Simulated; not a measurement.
# Field gradients against strain in MgF2

```yaml
crystal:
  lattice:
    - [4.62130, 0.00000, 0.00000]
    - [0.00000, 4.62130, 0.00000]
    - [0.00000, 0.00000, 3.01590]
  atoms:
    - { symbol: Mg, position: [0.00000, 0.00000, 0.00000] }
    - { symbol: Mg, position: [0.50000, 0.50000, 0.50000] }
    - { symbol: F, position: [0.30280, 0.30280, 0.00000] }
    - { symbol: F, position: [0.19720, 0.80280, 0.50000] }
    - { symbol: F, position: [0.69720, 0.69720, 0.00000] }
    - { symbol: F, position: [0.80280, 0.19720, 0.50000] }
```

Atom numbers follow the list: Mg1, Mg2, F3, F4, F5, F6.

The geometry is COD entry 9007534, unchecked; take it as a test cell.

The calculation used an electronic-structure code, DFT, LDA, all-electron PAW with datasets made for the crystal, scalar-relativistic.

Sampling and basis: a Γ-centred 5×5×7 k mesh, Fermi–Dirac smearing of 0.02 eV, cutoff 400 eV (chosen by the program for this cell), no spin polarisation.

The strain is applied along the Cartesian axes of the cell as listed (γ is the engineering shear, twice εxy = εyz = εzx). Fractional coordinates are held (clamped ions).

The columns are Cartesian components of the electric field gradient at the nuclei, in 10²¹ V/m².

Only quantities that a quadratic follows smoothly over the whole series are listed; rougher ones are left out.

| γ | Vxy at Mg1 | Vxy at F3 |
| --- | --- | --- |
| -0.0200 | -0.54 | 3.98 |
| -0.0100 | -0.45 | 4.05 |
| 0.0000 | -0.35 | 4.12 |
| 0.0100 | -0.26 | 4.18 |
| 0.0300 | -0.08 | 4.30 |

Task: Fit the series and give the gradient–strain slopes.

Result: Least-squares fits y = p0 + p1 x + p2 x² to the rows give Vxy at Mg1: p1 = 9.31, p2 = -7.3; Vxy at F3: p1 = 6.56, p2 = -16. The slopes p1 are in 10²¹ V/m² per unit strain, for clamped ions.

Task: One run, at γ = 0.0200, is withheld. Predict its row.

Result: The fits give -0.17, 4.24; the run gave -0.17, 4.24.

Timing: 6 timed runs behind this (inputs of 6 atoms) took 9.3 to 14 s of wall time each (median 13 s), on 2 threads of various Arm Neoverse and Intel Xeon processors. Launch command: `dft run input.yaml --threads 2 --pin off --max-ram 8192MiB --backend cpu --events-out ev --progress --plain --runs-dir out`. The hosts were shared with other jobs. The program was a development build.
